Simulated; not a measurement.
input.yaml:

```yaml
crystal:
  lattice:
    - [3.3752089982, 0.0, 0.0]
    - [-1.6876044991, 2.9230167355, 0.0]
    - [0.0, 0.0, 7.1522973047]
  atoms:
    - { symbol: V, position: [0.0, 0.0, 0.0], spin: 0.74, spin_axis: [0.0, 0.0, 1.0] }
    - { symbol: Se, position: [0.3333333333, 0.6666666667, 0.2213119766] }
    - { symbol: Se, position: [0.6666666667, 0.3333333333, 0.7786880234] }
basis:
  ecutwfc: 420
  ecutrho_ratio: 4
kpoints:
  mp_grid: { grid: [12, 12, 6] }
hamiltonian:
  xc: pbe
scf:
  occupations: { method: gaussian, width: 0.05 }
output:
  forces: true
  stress: true
  eigenvalues: true
  populations: true
  write_density: true
  write_potential: true
  elf: true
  volumetric_format: npy
magnetization:
  noncollinear: true
  spin_orbit: true
relax:
  f_tol: 0.01
  max_steps: 40
  cell: { stress_tol: 0.1, fix: [volume] }
```

Launched as:
```sh
dft run input.yaml --threads 4 --pin off --max-ram 7168MiB --backend cpu --events-out ev --progress --plain --runs-dir out
```

The chain of runs began from a cell as deposited in COD, expanded in volume.

Task: About how long does the run take on 4 threads of Arm Neoverse V2, on a shared host, and how much memory does it need?

Result: About 3.3 min, with a peak of 1.1 GiB.

What the program printed, in part:

```
Pseudopotentials: kind: paw_fr
Pseudopotential: V, paw_fr, valence charge 13, recommended cutoff 420 eV (normal), V.paw#standard-fr
Pseudopotential: Se, paw_fr, valence charge 16, recommended cutoff 420 eV (normal), Se.paw#standard-fr
Crystal: 3 atoms, lattice volume = 70.563 Å³
Basis set: ecut = 420 eV, 1415 PW (Γ), exchange–correlation on 48×48×96 points (8 copies of the dense FFT grid, shifted against one another)
Bands: 54, of which v1, the nominal top of the filled ones, is band 45 counted from 1 (44 counted from 0)
Symmetry: 6 space group operations + 6 with time reversal
Magnetic group: BNS 164.89 (UNI 1319), of the structure as read, at distance tolerance 4.1e-5 Å
k-points: 100 of 864 (time reversal used)
Projection manifold: j_resolved (fully-relativistic pseudo-atomic orbitals)
Initial density: superposition of atomic densities (chi_scale 0.1, normalization cell, long waves kept (reshape's long-wave potential 0.15 eV rms))
Starting moments: Σ|m| = 0.74 μB on 1 of 3 sites
Initial wavefunctions: pseudopotential atomic-orbital guess
Functional: x = pbe(κ = 0.804, μ = 0.21951), c = pbe(β = 0.06672)
```

```
SCF iter   1: F=—  HF=-13856.583507 eV  |F-HF|=—  |Δ(HF+E_count)|=         —  Δρ=1.77e-1  dr2=5.38e1  dr2_m=1.40e-2  |M|=5.61e-1 ∫|m|=8.09e-1 μB
SCF iter   2: F=—  HF=-13854.638466 eV  |F-HF|=—  |Δ(HF+E_count)|=    1.95e0  Δρ=9.51e-2  dr2=5.89e0  dr2_m=4.55e-2  |M|=4.11e-1 ∫|m|=5.76e-1 μB
SCF iter   3: F=—  HF=-13853.751924 eV  |F-HF|=—  |Δ(HF+E_count)|=   8.87e-1  Δρ=3.86e-2  dr2=2.27e0  dr2_m=4.57e-3  |M|=5.01e-1 ∫|m|=6.88e-1 μB
SCF iter   4: F=—  HF=-13854.074148 eV  |F-HF|=—  |Δ(HF+E_count)|=   3.22e-1  Δρ=1.10e-1  dr2=1.25e1  dr2_m=5.03e-2  |M|=6.42e-1 ∫|m|=9.08e-1 μB
SCF iter   5: F=—  HF=-13853.128203 eV  |F-HF|=—  |Δ(HF+E_count)|=   9.46e-1  Δρ=1.11e-2  dr2=2.16e-1  dr2_m=2.09e-3  |M|=6.52e-1 ∫|m|=8.81e-1 μB
SCF iter   6: F=—  HF=-13853.239582 eV  |F-HF|=—  |Δ(HF+E_count)|=   1.11e-1  Δρ=4.27e-2  dr2=2.00e0  dr2_m=7.36e-3  |M|=7.11e-1 ∫|m|=9.72e-1 μB
SCF iter   7: F=—  HF=-13853.091738 eV  |F-HF|=—  |Δ(HF+E_count)|=   1.48e-1  Δρ=1.41e-2  dr2=2.25e-1  dr2_m=2.48e-4  |M|=7.10e-1 ∫|m|=9.75e-1 μB
SCF iter   8: F=—  HF=-13853.081539 eV  |F-HF|=—  |Δ(HF+E_count)|=   1.02e-2  Δρ=4.62e-3  dr2=1.32e-2  dr2_m=1.04e-4  |M|=7.13e-1 ∫|m|=9.75e-1 μB
Mixer restart at iter 8: flushing history
spin-set hold released at iteration 8 (site moments contracting): the magnetisation degrees of freedom join the quasi-Newton model from the next iteration; the mixer history was flushed
...
SCF 1 converged in 20 iterations: F = -13853.087418 eV  dr2 = 3.32e-11
SCF 2 converged in 9 iterations: F = -13853.092127 eV  dr2 = 1.94e-9
SCF 3 converged in 8 iterations: F = -13853.093409 eV  dr2 = 6.57e-10
SCF 4 converged in 8 iterations: F = -13853.093494 eV  dr2 = 4.26e-10
...
SCF iter   5: F=—  HF=-13853.093505 eV  |F-HF|=—  |Δ(HF+E_count)|=   2.31e-4  Δρ=2.29e-6  dr2=9.15e-9  dr2_m=3.18e-11  |M|=7.20e-1 ∫|m|=9.80e-1 μB
SCF iter   6: F=—  HF=-13853.093505 eV  |F-HF|=—  |Δ(HF+E_count)|=   3.76e-8  Δρ=1.51e-6  dr2=1.86e-9  dr2_m=2.04e-11  |M|=7.20e-1 ∫|m|=9.80e-1 μB
SCF iter   7: F=-13853.093505 eV  HF=-13853.093505 eV  |F-HF|=1.06e-10  |Δ(HF+E_count)|=   2.38e-8  Δρ=8.14e-7  dr2=4.99e-10  dr2_m=4.43e-12  |M|=7.20e-1 ∫|m|=9.80e-1 μB
SCF 5 converged in 7 iterations: F = -13853.093505 eV  dr2 = 4.99e-10
```

```
SCF converged after 7 iterations
Magnetization: |M| = 0.7196 μB,  M = ( 0.0000,  0.0000, +0.7196) μB
Absolute magnetization: 0.9759 μB (∫|m|, with the PAW one-centre terms)
  site 0: m = ( 0.0000,  0.0000, +0.7028) μB, |m| = 0.7028 μB  (R = 1.03 Å)
  site 1: m = (+0.0000, +0.0000, -0.0426) μB, |m| = 0.0426 μB  (R = 1.03 Å)
  site 2: m = (+0.0000, +0.0000, -0.0426) μB, |m| = 0.0426 μB  (R = 1.03 Å)
Free energy (F): -13853.093505 eV
E sigma→0 (E₀):  -13853.092732 eV
Entropy (-TS):   -0.001546 eV (-0.515 meV/atom)
Fermi energy:    8.437756 eV
--- Forces (eV/Å), atoms counted from 1 ---
  atom   1  V      0.00000000     0.00000000     0.00000000
  atom   2  Se     0.00000000     0.00000000    -0.00127755
  atom   3  Se     0.00000000     0.00000000     0.00127755
--- Stress (GPa, compression-positive) ---
       -0.078958       0.000000       0.000000
        0.000000      -0.078958       0.000000
        0.000000       0.000000      -0.071831
  P = ⅓ Tr σ = -0.0766 GPa (-0.766 kbar)
--- Relaxed structure (4 steps of the walk, 4 accepted, 1 SCFs on fresh bases) ---
  F+E_penalty+E_count = -13853.09350489 eV   max|allowed force component| = 1.278e-3 eV/Å   (the final SCF, on the basis selected at the relaxed cell)
  cell:  # Å, volume = 70.5631 Å³
    - [3.35393, 0.00000, 0.00000]
    - [-1.67697, 2.90459, 0.00000]
    - [0.00000, 0.00000, 7.24332]
  atoms:
    - { symbol: V, position: [0.00000, 0.00000, 0.00000] }
    - { symbol: Se, position: [0.33333, 0.66667, 0.21713] }
    - { symbol: Se, position: [0.66667, 0.33333, 0.78287] }
--- Löwdin populations: 3 sites ---
  site symbol       q [e]
     0      V     12.3612
     1     Se     16.2260
     2     Se     16.2260
```

In short (PBE+SOC): energy lowered by 2.0 meV/atom, pressure -0.1 GPa, gap on the mesh zero (metallic), site spin moments V 0.68 μB.

Site moments are of spin, integrated over Gaussian weights of 0.5 Å, which gives about a tenth less on f atoms than spheres do. The structure is built of weakly bound layers, and this functional has no dispersion term, so their spacing and all that hangs on it (volume, the soft elastic constants, low modes, dielectric constants) are poorly given. No antiparallel order was tried.
